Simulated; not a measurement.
Free-standing chains of the atoms of YTe, named by their start (strip: triangular double chain, ladder: square double chain); atoms and period are relaxed, and energies count from relaxed bulk YTe (Fm-3m, 29.33 Å³/atom, gap on the mesh 0.00 eV).

Computed with an electronic-structure code, DFT PBE, scalar-relativistic, plane waves, PAW.

Cutoff 420 eV, Gaussian smearing of 0.05 eV, energies at zero smearing, symmetry of each start kept, collinear spin where a moment is listed.

```json
{"start": "linear chain", "atoms": "2", "k mesh": "1×1×12", "excess energy (eV per host atom)": "1.629", "period (Å)": "5.683", "gap on the mesh (eV)": "0.69", "highest filled level or Fermi level under vacuum (eV)": "4.00", "size of the moment (μB per cell)": "1.00"}
{"start": "dimerised chain", "atoms": "2", "k mesh": "1×1×12", "excess energy (eV per host atom)": "1.629", "period (Å)": "5.683", "gap on the mesh (eV)": "0.69", "highest filled level or Fermi level under vacuum (eV)": "4.00", "size of the moment (μB per cell)": "1.00"}
{"start": "zigzag chain", "atoms": "2", "k mesh": "1×1×13", "excess energy (eV per host atom)": "1.582", "period (Å)": "4.885", "gap on the mesh (eV)": "0.30", "highest filled level or Fermi level under vacuum (eV)": "-", "size of the moment (μB per cell)": "1.00"}
{"start": "ladder chain", "atoms": "4", "k mesh": "1×1×12", "excess energy (eV per host atom)": "0.955", "period (Å)": "5.681", "gap on the mesh (eV)": "0", "highest filled level or Fermi level under vacuum (eV)": "3.15", "size of the moment (μB per cell)": "0.83"}
{"start": "strip chain", "atoms": "2", "k mesh": "1×1×22", "excess energy (eV per host atom)": "1.690", "period (Å)": "3.450", "gap on the mesh (eV)": "0", "highest filled level or Fermi level under vacuum (eV)": "3.85", "size of the moment (μB per cell)": "0.08"}
```

Spin-orbit coupling is left out, which matters for the bands of heavy elements. An odd mesh misses points on the zone edge, so a gap read on it can be too wide.

Each run keeps its start's symmetry and one magnetic start, so lower states can exist. Rows stand on unlike meshes and boxes, so starts that end alike can differ by a few hundredths of an eV per atom.

Cost: 6 timed runs behind this (PBE cell relaxation; inputs of 2 to 4 atoms) took 16 s to 2.4 min of wall time each (median 56 s), on 1 to 2 threads of Arm Neoverse V2. Launch command of the longest: `dft run input.yaml --threads 2 --pin off --max-ram 5120MiB --backend cpu --events-out ev --progress --plain --runs-dir out`. The machines were shared, so the times are rough. The program was a development build.
